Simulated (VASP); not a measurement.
The system is SrAs2Pd2.

```xyz
5
Lattice="-2.1990 2.1990 5.1546 2.1990 -2.1990 5.1546 2.1990 2.1990 -5.1546" Properties=species:S:1:pos:R:3 pbc="T T T"
Sr    0.0000    0.0000    0.0000
As    0.0000    0.0000    6.4307
As    0.0000    0.0000    3.8784
Pd    0.0000    2.1990    2.5773
Pd    2.1990    0.0000    2.5773
```

The cell is a database's computed one.

```yaml
Program: VASP 6.6.1
Task: relaxation of cell and atoms
Functional: PBE
Potentials_or_basis: VASP PAW PBE potentials, release 64 (Sr_sv, As, Pd)
Cutoff: 300 eV
k_mesh: 6 × 6 × 6
Occupations: methfessel-paxton, width 0.1 eV
Spin: no spin polarisation
```

At the start: pressure 1.9 GPa; volume 19.94 Å³/atom.

**Question.** Where does the relaxation end?

**Answer.** Over 5 steps the energy falls by 2.5 meV/atom and the volume is 20.37 Å³/atom (+2.1 %); space group I4/mmm (No. 139, to 0.05 Å).

Step by step:
| step | energy change (eV) | largest force (eV/Å) | pressure (GPa) | volume (Å³) |
| --- | --- | --- | --- | --- |
| 1 | 0.0000 | 0.1169 | 1.91 | 99.70 |
| 2 | -0.0069 | 0.1061 | -1.17 | 103.18 |
| 3 | -0.0124 | 0.0203 | 0.05 | 101.76 |
| 4 | -0.0124 | 0.0232 | -0.02 | 101.81 |
| 5 | -0.0125 | 0.0084 | -0.04 | 101.84 |

Final structure:
```
Sr As Pd
1.0
    -2.21368    2.21368    5.19533
     2.21368   -2.21368    5.19533
     2.21368    2.21368   -5.19533
Sr As Pd
1 2 2
Direct
  0.00000 0.00000 0.00000
  0.62355 0.62355 0.00000
  0.37645 0.37645 0.00000
  0.75000 0.25000 0.50000
  0.25000 0.75000 0.50000
```

Caveat: the cutoff is under 1.25 times the usual one of these potentials, so pressure, stress and relaxed cells hold a basis-set (Pulay) error.

Time and hardware: the PBE cell relaxation behind this (5 atoms in its input) took 73 s (wall time) on 2 MPI ranks of Intel Xeon 6975P-C (Granite Rapids). Launch command: `mpirun -np 2 vasp_std > vasp.out`. The host was shared, so the time is rough.
